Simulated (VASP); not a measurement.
A run of VASP 6.6.1 is set up as follows.

INCAR

```
SYSTEM = HgS
  ALGO = Fast
  CSHIFT = 0.1
  EDIFF = 1E-6
  ENCUT = 500
  GGA = AM
  ISIF = 2
  ISMEAR = -5
  LASPH = .TRUE.
  LCHARG = .FALSE.
  LOPTICS = .TRUE.
  LREAL = .FALSE.
  LWAVE = .FALSE.
  NBANDS = 41
  NEDOS = 1000
  NELM = 80
  PREC = Accurate
  SIGMA = 0.05
```

KPOINTS

```
k-points
0
G
  8 8 8
  0 0 0
```

POSCAR

```
HgS
1.0
    0.0000000000      2.9258500000      2.9258500000
    2.9258500000      0.0000000000      2.9258500000
    2.9258500000      2.9258500000      0.0000000000
Hg S
1 1
Direct
    0.0000000000      0.0000000000      0.0000000000
    0.7500000000      0.7500000000      0.7500000000
```

Potentials or basis: VASP PAW PBE potentials, release 54 (Hg, S).

Command:

```console
$ cat potpaw_PBE.54/Hg/POTCAR potpaw_PBE.54/S/POTCAR > POTCAR
$ mpirun -np 1 vasp_std > vasp.out
```

Q: Estimate the band gap on the k mesh.

A: None (metal or under the smearing width).

Q: What does it give for the pressure?

A: 1.7 GPa.

Dielectric function (mean over the directions given):
```csv
energy (eV),real part,imaginary part
0.25,11.37,0.29
1.27,11.89,4.14
2.29,8.05,7.34
3.30,4.44,7.44
4.38,3.80,4.99
5.40,5.01,6.25
6.42,2.62,6.02
7.50,-0.18,6.20
8.52,-1.28,4.14
9.53,-1.25,3.33
10.61,-1.15,1.77
11.63,-0.62,1.72
12.65,-0.11,1.67
13.73,-0.49,1.16
14.74,-0.22,0.85
15.76,0.11,0.73
16.84,0.28,0.60
17.86,0.67,0.74
18.87,0.15,1.00
19.95,0.25,0.63
```

Caveat: spectra need much finer meshes, so this one isn't converged; independent-particle spectra lack excitons; the intraband (Drude) part of a metal's response may be missing; the PAW data sets were made with another functional, which shifts forces and pressure a little; tetrahedron occupations give inexact forces and stress in metals. The run has no spin-orbit coupling, so splittings on Hg are missing.

Run time: the VASP run behind this (2 atoms in its input) took 25 s (wall time) on one MPI rank of Intel Xeon 6975P-C (Granite Rapids). The host was shared with other jobs.
